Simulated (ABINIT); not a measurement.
# SrC2 (I4/mmm) in ABINIT: single point with PBE

Aim: the single point of SrC2 with PBE.

Everything below comes from runs of ABINIT 10.8.3 (patched build). Logs are shortened: lines on timing, memory, paths and dates and some standing lists are left out, and cuts for length are marked. The log counts tension as positive stress, the text compression.

**1. The crystal as given**

Symmetry: I4/mmm, No. 139, tetragonal system. Conventional cell: a = 4.114 Å, b = 4.114 Å, c = 6.766 Å, α = 90.00°, β = 90.00°, γ = 90.00°. Sr (site symmetry 4/mmm) is surrounded by 10 C at 2.79 to 2.97 Å. Around C (site symmetry 4mm) lie 1 C at 1.19 Å.

**2. Single point, PBE**

Contents of run.abi:

```
# Pseudopotentials
pp_dirpath "./"
pseudos "Sr.upf, C.upf"

# Structure
acell 3*1.0 Angstrom
rprim
    -2.0571500000     2.0571500000     3.3830000000
     2.0571500000    -2.0571500000     3.3830000000
     2.0571500000     2.0571500000    -3.3830000000
ntypat 2
znucl 38 6
natom 3
typat 1 2 2
xcart
     0.0000000000     0.0000000000     0.0000000000
     0.0000000000     0.0000000000     3.9784080000
     0.0000000000     0.0000000000     2.7875920000 Angstrom

# Plane-wave basis
ecut 31.0

# k points
kptopt 1
ngkpt 7 7 7
nshiftk 1
shiftk 0.0 0.0 0.0

# Exchange and correlation
ixc 11

# Bands and occupations
nband 13
occopt 3
tsmear 0.05 eV

# SCF cycle
nstep 100
tolvrs 1.0e-10

# Output
iomode 3
prtwf 0
prteig 0
prtebands 0
enunit 1
prtden 1
prtvha 1
prtvclmb 1
prtpot 1
prtelf 1
```

Potentials or basis: PseudoDojo NC SR PBE v0.4.1 standard.

The run is started by

```
abinit run.abi > log 2>&1
```

run.abo:

```text
.Version 10.8.3 of ABINIT
 Symmetries : space group I4/m m m (#139); Bravais tI (body-center tetrag.)
================================================================================
 Values of the parameters that define the memory need of the present run
     intxc =       0    ionmov =       0      iscf =       7    lmnmax =       6
     lnmax =       6     mgfft =      45  mpssoang =       3    mqgrid =    3001
     natom =       3  nloc_mem =       1    nspden =       1   nspinor =       1
    nsppol =       1      nsym =      16    n1xccc =    2501    ntypat =       2
    occopt =       3   xclevel =       2
       mpw =        3208          nfft =       91125          nkpt =          40
================================================================================
================================================================================

--------------------------------------------------------------------------------
------------- Echo of variables that govern the present computation ------------
--------------------------------------------------------------------------------
 -outvars: echo values of preprocessed input variables --------
            acell      1.8897261259E+00  1.8897261259E+00  1.8897261259E+00 Bohr
              amu      8.76200000E+01  1.20110000E+01
             ecut      3.10000000E+01 Hartree
           enunit           1
              ixc          11
         kptrlatt        7    0    0      0    7    0      0    0    7
          kptrlen      5.44243014E+01
            natom           3
            nband          13
            ngfft          45      45      45
             nkpt          40
            nstep         100
             nsym          16
           ntypat           2
           occopt           3
        prtebands           0
           prteig           0
           prtelf           1
           prtpot           1
         prtvclmb           1
           prtvha           1
            prtwf           0
            rprim     -2.0571500000E+00  2.0571500000E+00  3.3830000000E+00
                       2.0571500000E+00 -2.0571500000E+00  3.3830000000E+00
                       2.0571500000E+00  2.0571500000E+00 -3.3830000000E+00
          spgroup         139
           tolvrs      1.00000000E-10
           tsmear      1.83746611E-03 Hartree
            typat      1  2  2
           xangst      0.0000000000E+00  0.0000000000E+00  0.0000000000E+00
                       9.9493826274E-17 -1.0157791798E-16  3.9784080000E+00
                       2.6153471237E-17 -2.7613753181E-17  2.7875920000E+00
            xcart      0.0000000000E+00  0.0000000000E+00  0.0000000000E+00
                       1.8801608288E-16 -1.9195444542E-16  7.5181015371E+00
                       4.9422897879E-17 -5.2182430820E-17  5.2677854308E+00
             xred      0.0000000000E+00  0.0000000000E+00  0.0000000000E+00
                       5.8800000000E-01  5.8800000000E-01 -5.0654830869E-19
                       4.1200000000E-01  4.1200000000E-01 -3.5492840677E-19
            znucl       38.00000    6.00000

================================================================================

 chkinp: Checking input parameters for consistency.

================================================================================
== DATASET  1 ==================================================================

--- !DatasetInfo
iteration_state: {dtset: 1, }
dimensions: {natom: 3, nkpt: 40, mband: 13, nsppol: 1, nspinor: 1, nspden: 1, mpw: 3208, }
cutoff_energies: {ecut:  31.0, pawecutdg:  -1.0, }
electrons: {nelect:   1.80000000E+01, charge:   0.00000000E+00, occopt:   3.00000000E+00, tsmear:   1.83746611E-03, }
meta: {optdriver: 0, ionmov: 0, optcell: 0, iscf: 7, paral_kgb: 0, }
...

 Exchange-correlation functional for the present dataset will be:
  GGA: Perdew-Burke-Ernzerhof functional - ixc=11
  J.P.Perdew, K.Burke, M.Ernzerhof, PRL 77, 3865 (1996)

 Real(R)+Recip(G) space primitive vectors, cartesian coordinates (Bohr,Bohr^-1):
 R(1)= -3.8874501  3.8874501  6.3929435  G(1)=  0.0000000  0.1286190  0.0782112
 R(2)=  3.8874501 -3.8874501  6.3929435  G(2)=  0.1286190  0.0000000  0.0782112
 R(3)=  3.8874501  3.8874501 -6.3929435  G(3)=  0.1286190  0.1286190  0.0000000
 Unit cell volume ucvol=  3.8644751E+02 bohr^3
 Angles (23,13,12)=  1.25090300E+02  1.25090300E+02  8.13885196E+01 degrees

 getcut: wavevector=  0.0000  0.0000  0.0000  ngfft=  45  45  45
         ecut(hartree)=     31.000   => boxcut(ratio)=   2.08314

--- Pseudopotential description ------------------------------------------------
- pspini: atom type   1  psp file is ./Sr.upf
12 -101130 2 -1 1834                          pspcod,pspxc,lmax,lloc,mmax
     nproj     2     2     2

- pspini: atom type   2  psp file is ./C.upf
12 -101130 1 -1 1248                          pspcod,pspxc,lmax,lloc,mmax
     nproj     2     2     0

   3.86441667E+02                                ecore*ucvol(ha*bohr**3)
--------------------------------------------------------------------------------

================================================================================

--- !BeginCycle
iteration_state: {dtset: 1, }
solver: {iscf: 7, nstep: 100, nline: 4, wfoptalg: 0, }
tolerances: {tolvrs: 1.00E-10, }
...

     iter   Etot(hartree)      deltaE(h)  residm     vres2
 ETOT  1  -46.080909720309    -4.608E+01 5.935E-02 1.342E+03
 ETOT  2  -46.235892973912    -1.550E-01 8.252E-03 2.207E+02
 ETOT  3  -46.268790485760    -3.290E-02 2.331E-03 3.175E+00
 ETOT  4  -46.269143768086    -3.533E-04 7.319E-03 1.749E-01
 ETOT  5  -46.269162370132    -1.860E-05 1.938E-03 4.015E-03
 ETOT  6  -46.269162677414    -3.073E-07 1.841E-03 1.360E-04
 ETOT  7  -46.269162689076    -1.166E-08 2.830E-04 4.084E-06
 ETOT  8  -46.269162689347    -2.708E-10 4.199E-04 7.721E-08
 ETOT  9  -46.269162689354    -6.786E-12 2.369E-04 3.128E-09
 ETOT 10  -46.269162689354    -1.847E-13 2.984E-04 7.734E-11

 At SCF step   10       vres2   =  7.73E-11 < tolvrs=  1.00E-10 =>converged.

 Compute ELF
--------------------------------------------------------------------------------

 Compute kinetic energy density

 Compute gradient of the electron density
 Electron Localization Function (ELF) [min:0;max:1]
)     Maximum=    9.6141E-01  at reduced coord.    0.6889    0.6889    0.9778
)     Minimum=    1.1278E-06  at reduced coord.    0.0000    0.0000    0.0000
   Integrated=    1.3561E+02

--------------------------------------------------------------------------------
 End of ELF section

 Cartesian components of stress tensor (hartree/bohr^3)
  sigma(1 1)=  4.12971724E-05  sigma(3 2)=  0.00000000E+00
  sigma(2 2)=  4.12971724E-05  sigma(3 1)=  0.00000000E+00
  sigma(3 3)= -6.75403759E-04  sigma(2 1)=  0.00000000E+00

--- !ResultsGS
iteration_state: {dtset: 1, }
comment   : Summary of ground state results
lattice_vectors:
- [ -3.8874501,   3.8874501,   6.3929435, ]
- [  3.8874501,  -3.8874501,   6.3929435, ]
- [  3.8874501,   3.8874501,  -6.3929435, ]
lattice_lengths: [   8.43174,    8.43174,    8.43174, ]
lattice_angles: [125.090, 125.090,  81.389, ] # degrees, (23, 13, 12)
lattice_volume:   3.8644751E+02
convergence: {deltae: -1.847E-13, res2:  7.734E-11, residm:  2.984E-04, diffor: null, }
etotal    :  -4.62691627E+01
entropy   :   0.00000000E+00
fermie    :   1.55969797E-01
cartesian_stress_tensor: # hartree/bohr^3
- [  4.12971724E-05,   0.00000000E+00,   0.00000000E+00, ]
- [  0.00000000E+00,   4.12971724E-05,   0.00000000E+00, ]
- [  0.00000000E+00,   0.00000000E+00,  -6.75403759E-04, ]
pressure_GPa:   5.8137E+00
xred      :
- [  0.0000E+00,   0.0000E+00,   0.0000E+00, Sr]
- [  5.8800E-01,   5.8800E-01,  -5.0655E-19,  C]
- [  4.1200E-01,   4.1200E-01,  -3.5493E-19,  C]
cartesian_forces: # hartree/bohr
- [  1.33930433E-19,   4.75985970E-18,  -9.25185854E-18, ]
- [  4.01837216E-19,  -8.85002132E-18,   1.28793843E-01, ]
- [ -5.35767649E-19,   4.09016162E-18,  -1.28793843E-01, ]
force_length_stats: {min:   1.04053394E-17, max:   1.28793843E-01, mean:   8.58625620E-02, }
...

 Integrated electronic density in atomic spheres:
 ------------------------------------------------
 Atom  Sphere_radius  Integrated_density
    1        2.00000          6.74727055
    2        2.00000          4.39882952
    3        2.00000          4.39882952
================================================================================

 ----iterations are completed or convergence reached----

 Mean square residual over all n,k,spin=   14.204E-07; max=  29.843E-05
 reduced coordinates (array xred) for    3 atoms
       0.000000000000      0.000000000000      0.000000000000
       0.588000000000      0.588000000000     -0.000000000000
       0.412000000000      0.412000000000     -0.000000000000
 rms dE/dt=  6.7228E-01; max dE/dt=  8.2337E-01; dE/dt below (all hartree)
    1       0.000000000000      0.000000000000      0.000000000000
    2      -0.823371759160     -0.823371759160      0.823371759160
    3       0.823371759160      0.823371759160     -0.823371759160

 cartesian coordinates (angstrom) at end:
    1      0.00000000000000     0.00000000000000     0.00000000000000
    2      0.00000000000000    -0.00000000000000     3.97840800000000
    3      0.00000000000000    -0.00000000000000     2.78759200000000

 cartesian forces (hartree/bohr) at end:
    1      0.00000000000000     0.00000000000000    -0.00000000000000
    2      0.00000000000000    -0.00000000000000     0.12879384296567
    3     -0.00000000000000     0.00000000000000    -0.12879384296567
 frms,max,avg= 6.0714000E-02 1.2879384E-01   0.000E+00  0.000E+00  0.000E+00 h/b

 cartesian forces (eV/Angstrom) at end:
    1      0.00000000000000     0.00000000000000    -0.00000000000000
    2      0.00000000000000    -0.00000000000000     6.62284568800727
    3     -0.00000000000000     0.00000000000000    -6.62284568800727
 frms,max,avg= 3.1220394E+00 6.6228457E+00   0.000E+00  0.000E+00  0.000E+00 e/A
 length scales=  1.889726125908  1.889726125908  1.889726125908 bohr
              =  1.000000000000  1.000000000000  1.000000000000 angstroms
 Fermi (or HOMO) energy (eV) =   4.24415   Average Vxc (eV)=  -9.04859
 Eigenvalues (   eV  ) for nkpt=  40  k points:
 kpt#   1, nband= 13, wtk=  0.00292, kpt=  0.0000  0.0000  0.0000 (reduced coord)
 -30.01645  -11.99848  -11.99848  -11.87446   -9.47419    1.11926    1.16869    2.15309
   2.15309    7.06358    7.06358    7.90323    8.67850
 prteigrs : prtvol=0 or 1, do not print more k-points.

--- !EnergyTerms
iteration_state     : {dtset: 1, }
comment             : Components of total free energy in Hartree
kinetic             :  1.73299250210437E+01
hartree             :  8.25984908085169E+00
xc                  : -1.26275989968621E+01
Ewald energy        : -3.20746023263496E+01
psp_core            :  9.99984886259043E-01
local_psp           : -3.27864492485968E+01
non_local_psp       :  4.62972889430671E+00
internal            : -4.62691626893474E+01
'-kT*entropy'       : -6.66693837442345E-12
total_energy        : -4.62691626893540E+01
total_energy_eV     : -1.25904805721815E+03
band_energy         : -5.12063146757518E+00
...

 Cartesian components of stress tensor (hartree/bohr^3)
  sigma(1 1)=  4.12971724E-05  sigma(3 2)=  0.00000000E+00
  sigma(2 2)=  4.12971724E-05  sigma(3 1)=  0.00000000E+00
  sigma(3 3)= -6.75403759E-04  sigma(2 1)=  0.00000000E+00

-Cartesian components of stress tensor (GPa)         [Pressure=  5.8137E+00 GPa]
- sigma(1 1)=  1.21500476E+00  sigma(3 2)=  0.00000000E+00
- sigma(2 2)=  1.21500476E+00  sigma(3 1)=  0.00000000E+00
- sigma(3 3)= -1.98710646E+01  sigma(2 1)=  0.00000000E+00

== END DATASET(S) ==============================================================
================================================================================

 -outvars: echo values of variables after computation  --------
            acell      1.8897261259E+00  1.8897261259E+00  1.8897261259E+00 Bohr
           etotal     -4.6269162689E+01
            fcart      1.3393043350E-19  4.7598597028E-18 -9.2518585385E-18
                       4.0183721556E-19 -8.8500213230E-18  1.2879384297E-01
                      -5.3576764905E-19  4.0901616202E-18 -1.2879384297E-01
            rprim     -2.0571500000E+00  2.0571500000E+00  3.3830000000E+00
                       2.0571500000E+00 -2.0571500000E+00  3.3830000000E+00
                       2.0571500000E+00  2.0571500000E+00 -3.3830000000E+00
           strten      4.1297172392E-05  4.1297172392E-05 -6.7540375868E-04
                       0.0000000000E+00  0.0000000000E+00  0.0000000000E+00
           xangst      0.0000000000E+00  0.0000000000E+00  0.0000000000E+00
                       9.9493826274E-17 -1.0157791798E-16  3.9784080000E+00
                       2.6153471237E-17 -2.7613753181E-17  2.7875920000E+00
             xred      0.0000000000E+00  0.0000000000E+00  0.0000000000E+00
                       5.8800000000E-01  5.8800000000E-01 -5.0654830869E-19
                       4.1200000000E-01  4.1200000000E-01 -3.5492840677E-19
 Calculation completed.
```

Run time: 62 s. Hardware: 1 thread of Arm Neoverse V1, shared host; peak memory 0.1 GiB.

Results:

```yaml
Free_energy: -1259.0481 eV
Largest_force: 6.623 eV/Å
Band_gap_on_the_k_mesh: 2.00 eV, indirect (least direct gap 2.77 eV)
Valence_electrons_inside_the_program's_atomic_spheres: Sr 6.75; C 4.40
```

Forces on the atoms (eV/Å):
```
Sr   0.000  0.000  0.000
C    0.000  0.000  6.623
C    0.000  0.000 -6.623
```

Levels at points of the mesh, in eV from the valence-band top:
```tsv
k point	band 7	band 8	band 9	band 10	band 11	band 12
(0.00, 0.00, 0.00)	-2.04	-1.06	-1.06	3.85	3.85	4.69
```

Caveat: the cutoff is too short for stress, so the log's stress isn't used; an odd mesh through Γ misses points on the zone boundary, where band edges often lie; forces of over 1 eV/Å show positions far from the minimum, so gaps and moduli don't describe the material at rest.
